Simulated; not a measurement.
# TiW, space group Cmmm: a relaxation driven by ASE

Program: the DFT code, driven from Python.

Notebook, run cell by cell (the value of a cell's last expression is shown):

**Cell 1**
```python
import warnings

import dft
from ase import Atoms
from ase.calculators.calculator import Calculator, all_changes
from ase.optimize import LBFGS
import numpy as np
```

**Cell 2**
```python
class DFT(Calculator):
    implemented_properties = ["energy", "free_energy", "forces"]

    def calculate(self, atoms=None, properties=("energy",), system_changes=all_changes):
        super().calculate(atoms, properties, system_changes)
        bare = self.atoms.copy()
        bare.set_constraint()
        bare.set_momenta(None)
        job = (
            dft.Crystal.from_ase(bare).calculation()
            .functional("LDA")
            .basis(34 * dft.Ry)
            .kpoints(8, 8, 5)
            .occupations(dft.OccupationsMethod.METHFESSEL_PAXTON, width=0.1)
            .forces()
        )
        report = job.run(threads=1, pin="off").report
        self.results["free_energy"] = report["lagrangian_ev"]
        self.results["energy"] = report.get("lagrangian_sigma0_ev", report["lagrangian_ev"])
        self.results["forces"] = np.array(report["forces_ev_ang"])
```

**Cell 3**
```python
warnings.simplefilter("ignore")
atoms = Atoms(
    ["Ti", "W"],
    cell=[(1.593725, -2.254634, 0.0), (1.593725, 2.254634, 0.0), (0.0, 0.0, 4.468117)],
    scaled_positions=[
        (0.0, 0.0, 0.0),
        (0.5, 0.5, 0.5),
    ],
    pbc=True,
)
atoms.rattle(0.07, seed=10)
atoms.calc = DFT()
before = atoms.get_potential_energy(), atoms.get_volume()
optimiser = LBFGS(atoms, logfile=None)
```

**Cell 4**
```python
def tell():
    fmax = np.linalg.norm(atoms.get_forces(), axis=1).max()
    print(f"step {optimiser.nsteps:2d}  E = {atoms.get_potential_energy():.5f} eV  fmax = {fmax:.4f}  V = {atoms.get_volume():.3f} A^3")
```

**Cell 5**
```python
optimiser.attach(tell)
met = optimiser.run(fmax=0.03, steps=12)
print("threshold met:", bool(met), " energy gained:", round(before[0] - atoms.get_potential_energy(), 5), "eV")
print("cell lengths and angles:", np.round(atoms.cell.cellpar(), 3))
np.round(atoms.get_scaled_positions(), 4)
```
Output:
```text
step  0  E = -12580.14356 eV  fmax = 0.6106  V = 32.110 A^3
step  1  E = -12580.15332 eV  fmax = 0.5107  V = 32.110 A^3
step  2  E = -12580.17650 eV  fmax = 0.0211  V = 32.110 A^3
threshold met: True  energy gained: 0.03294 eV
cell lengths and angles: [  2.761   2.761   4.468  90.     90.    109.49 ]
array([[0.0043, 0.0257, 0.9821],
       [0.504 , 0.5241, 0.4824]])
```

Reading the output:
- Total energies depend on the potentials; only differences at equal settings carry meaning. A total without «per atom» is that of the whole cell that was run.
- Spin is left out of this run.
- The mesh is modest for a metal, so energies can be off by several to tens of meV an atom and pressures by half a GPa or more; differences at equal mesh fare better.
- Spin-orbit coupling, which matters for elements this heavy, is left out.
- This cell is a computed structure, which may not be the phase found in nature.
- Run time: 12 s on 1 thread of Intel(R) Xeon(R) 6975P-C (Granite Rapids) (shared host), peak memory 0.54 GiB.
